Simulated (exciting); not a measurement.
# B2W (P6/mmm) in exciting: single point with PBEsol

Aim: the single point of B2W with PBEsol.

Program: exciting sodium. These are calculated values, not measurements. Logs are shortened: lines on timing, memory, paths and dates and some standing lists are left out, and cuts for length are marked.

## (1) The crystal as given

It takes space group P6/mmm (No. 191, hexagonal). Conventional cell: a = 3.020 Å, b = 3.020 Å, c = 3.050 Å, α = 90.00°, β = 90.00°, γ = 120.00°. Around W (site symmetry 6/mmm) lie 12 B at 2.32 Å. B (site symmetry -6m2) is surrounded by 3 B at 1.74 Å.

## (2) Single point, PBEsol

Input file input.xml:

```xml
<input>
  <title>B2W</title>
  <structure speciespath="./" tshift="false">
    <crystal scale="1">
      <basevect>5.706972896370 0.000000000000 0.000000000000</basevect>
      <basevect>-2.853486448185 4.942383506911 0.000000000000</basevect>
      <basevect>0.000000000000 0.000000000000 5.763664680109</basevect>
    </crystal>
    <species speciesfile="W.xml" rmt="2.3">
      <atom coord="0.000000000000 0.000000000000 0.000000000000"/>
    </species>
    <species speciesfile="B.xml" rmt="1.45">
      <atom coord="0.666666666700 0.333333333300 0.500000000000"/>
      <atom coord="0.333333333300 0.666666666700 0.500000000000"/>
    </species>
  </structure>
  <groundstate do="fromscratch" ngridk="7 7 6" rgkmax="6" gmaxvr="14" lmaxapw="10" lmaxmat="10" lmaxvr="8" xctype="GGA_PBE_SOL" stype="Gaussian" swidth="0.00099223" nempty="16" ValenceRelativity="iora*" epsengy="1e-05" epspot="1e-05" maxscl="60" tforce="true" outputlevel="normal"/>
</input>
```

Potentials or basis: all-electron LAPW+lo, shipped species files, valence relativity iora*.

The run is started by

```console
> OMP_NUM_THREADS=1 exciting_smp
```

INFO.OUT:

```text
================================================================================
EXCITING SODIUM started
[... 10 lines left out ...]

 Lattice vectors (cartesian) :
      5.7069728964      0.0000000000      0.0000000000
     -2.8534864482      4.9423835069      0.0000000000
      0.0000000000      0.0000000000      5.7636646801

 Reciprocal lattice vectors (cartesian) :
      1.1009663829      0.6356432376     -0.0000000000
      0.0000000000      1.2712864751      0.0000000000
      0.0000000000     -0.0000000000      1.0901372054

 Unit cell volume                           :     162.5702067580
 Brillouin zone volume                      :       1.5258036413

 Species :    1 (W)
     parameters loaded from                 :    W.xml
     name                                   :    tungsten
     nuclear charge                         :     -74.00000000
     electronic charge                      :      74.00000000
     atomic mass                            :  335119.81910000
     muffin-tin radius                      :       2.30000000
     # of radial points in muffin-tin       :     450

     atomic positions (lattice) :
       1 :   0.00000000  0.00000000  0.00000000

 Species :    2 (B)
     parameters loaded from                 :    B.xml
     name                                   :    boron
     nuclear charge                         :      -5.00000000
     electronic charge                      :       5.00000000
     atomic mass                            :   19707.24741000
     muffin-tin radius                      :       1.45000000
     # of radial points in muffin-tin       :     250

     atomic positions (lattice) :
       1 :   0.66666667  0.33333333  0.50000000
       2 :   0.33333333  0.66666667  0.50000000

 Total number of atoms per unit cell        :       3

 Spin treatment                             :    spin-unpolarised

 Number of Bravais lattice symmetries       :      24
 Number of crystal symmetries               :      24

 k-point grid                               :       7    7    6
 Total number of k-points                   :      32
 k-point set is reduced with crystal symmetries
[... 55 lines left out ...]
 Fermi energy                               :         0.65928010
 Kinetic energy                             :     18279.56574926
 Coulomb energy                             :    -34130.03818237
 Exchange energy                            :      -322.85339559
 Correlation energy                         :        -5.47123189
[... 280 lines left out ...]
 RMS change in effective potential (target) :  0.139138      ( 0.100000E-04)
 Absolute change in total energy   (target) :   8.79782      ( 0.100000E-04)
 Charge distance                   (target) :  0.327675E-02  ( 0.100000E-04)
 Abs. change in max-nonIBS-force   (target) :   0.00000      ( 0.500000E-04)

++++++++++++++++++++++++++++++++++++++++++++++++++++++++++++++++++++++++++++++++
[... 8 further cycles ...]
+ SCF iteration number :   19                                                  +
++++++++++++++++++++++++++++++++++++++++++++++++++++++++++++++++++++++++++++++++
 Total energy                               :    -16210.86731750
 _______________________________________________________________
 Fermi energy                               :         0.64161747
 Kinetic energy                             :     18256.61175931
 Coulomb energy                             :    -34138.72733849
 Exchange energy                            :      -323.26839017
 Correlation energy                         :        -5.48334814
[... 285 lines left out ...]
 RMS change in effective potential (target) :  0.472567E-06  ( 0.100000E-04)
 Absolute change in total energy   (target) :  0.851376E-05  ( 0.100000E-04)
 Charge distance                   (target) :  0.755160E-08  ( 0.100000E-04)
 Abs. change in max-nonIBS-force   (target) :   0.00000      ( 0.500000E-04)

++++++++++++++++++++++++++++++++++++++++++++++++++++++++++++++++++++++++++++++++
| Convergency criteria checked for the last 2 iterations                       +
| Convergence targets achieved. Performing final SCF iteration                 +
++++++++++++++++++++++++++++++++++++++++++++++++++++++++++++++++++++++++++++++++
 Total energy                               :    -16210.87117441
 _______________________________________________________________
 Fermi energy                               :         0.64161978
 Kinetic energy                             :     18256.61128030
 Coulomb energy                             :    -34138.73061266
 Exchange energy                            :      -323.26849406
 Correlation energy                         :        -5.48334799

 DOS at Fermi energy (states/Ha/cell)       :        48.00535919

 Electron charges :
     core                                   :        50.00000000
     core leakage                           :         0.00161008
     valence                                :        34.00000000
     interstitial                           :         5.76845768
     charge in muffin-tin spheres :
                  atom     1     W          :        71.59026575
                  atom     2     B          :         3.32063829
                  atom     3     B          :         3.32063829
     total charge in muffin-tins            :        78.23154232
     total charge                           :        84.00000000

++++++++++++++++++++++++++++++++++++++++++++++++++++++++++++++++++++++++++++++++
+ Self-consistent loop stopped                                                 +
++++++++++++++++++++++++++++++++++++++++++++++++++++++++++++++++++++++++++++++++
 STATE.OUT is written

--------------------------------------------------------------------------------
- Writing atomic positions and forces                                          -
--------------------------------------------------------------------------------

 Atomic positions (lattice) :
 atom     1   W  :     0.00000000    0.00000000    0.00000000
 atom     2   B  :     0.66666667    0.33333333    0.50000000
 atom     3   B  :     0.33333333    0.66666667    0.50000000

 Total atomic forces including IBS (cartesian) :
 atom     1   W  :     0.00000000   -0.00000000    0.00000000
 atom     2   B  :    -0.00000000   -0.00000000    0.00000000
 atom     3   B  :     0.00000000    0.00000000    0.00000000

 Atomic force components including IBS (cartesian) :
 atom     1   W  :    -0.00000000    0.00000000    0.00000000   HF force
                 :    -0.00000000   -0.00000000   -0.00000000   core correction
                 :    -0.00000000   -0.00000000    0.00000000   IBS correction
 atom     2   B  :     0.00000000   -0.00000000    0.00000000   HF force
                 :    -0.00000000    0.00000000    0.00000000   core correction
                 :     0.00000000    0.00000000    0.00000000   IBS correction
 atom     3   B  :    -0.00000000    0.00000000    0.00000000   HF force
                 :     0.00000000   -0.00000000    0.00000000   core correction
                 :    -0.00000000   -0.00000000    0.00000000   IBS correction

********************************************************************************
[... 7 lines left out ...]
| EXCITING SODIUM stopped                                                      =
================================================================================
```

WARNINGS.OUT:

```text
Inversion symmetry is present. Consider using input%groundstate%solver%type = "inversionsymmetry"
```

It took 5.3 min on 1 thread of Intel Xeon at 2.50GHz (Skylake/Cascade Lake), shared host; peak memory 0.15 GiB.

What came out:

- Free energy: -441120.2776 eV
- Band gap on the k mesh: none (metal or under the smearing width)
- All electrons inside the program's atomic spheres: W 71.59; B 3.32 (radii W 2.3, B 1.45 bohr)
